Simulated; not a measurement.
Runs of the program on TiSe. The structure is hexagonal, space group P6_3/mmc (No. 194). Conventional cell: a = 3.559 Å, b = 3.559 Å, c = 6.220 Å, α = 90.00°, β = 90.00°, γ = 120.00°. Around Se (site symmetry -6m2) lie 6 Ti at 2.58 Å. Around Ti (site symmetry -3m) lie 6 Se at 2.58 Å.

```csv
level,gap on the mesh (eV),pressure (GPa),relaxed volume (Å³/atom)
PBE,none,0.0,17.25
PBE+D3(BJ),none,0.0,(a)
PBE+D4,none,0.0,16.76
PBE+D3(BJ)-ATM,none,0.0,16.57
```

Alike in all rows: task relaxation of cell and atoms; potentials or basis built-in PAW; no spin polarisation; cell relaxed; k mesh 9 × 9 × 5; cutoff (eV) 420; smearing fermi-dirac 0.05 eV.

Q: Estimate the missing entries.

A: (a) 16.45.

Caveats: the plane-wave basis is chosen anew once the cell has moved, so the energies of steps on either side of that aren't comparable; pairwise dispersion overbinds metals, which lowers pressure and volume (some runs).

A k mesh can miss the band edges, and the runs leave out spin-orbit coupling on Se.

A gap of «none» marks a metal or a gap under the smearing width.

Run times: 4 timed runs behind this (inputs of 4 atoms) took 26 to 31 s of wall time each, on 2 threads of Arm Neoverse V1. Of these: PBE cell relaxation, 26 s; PBE+D4 cell relaxation, 31 s. The times give a sense of scale, and aren't a controlled comparison. The hosts were shared with other jobs. The program was a development build.
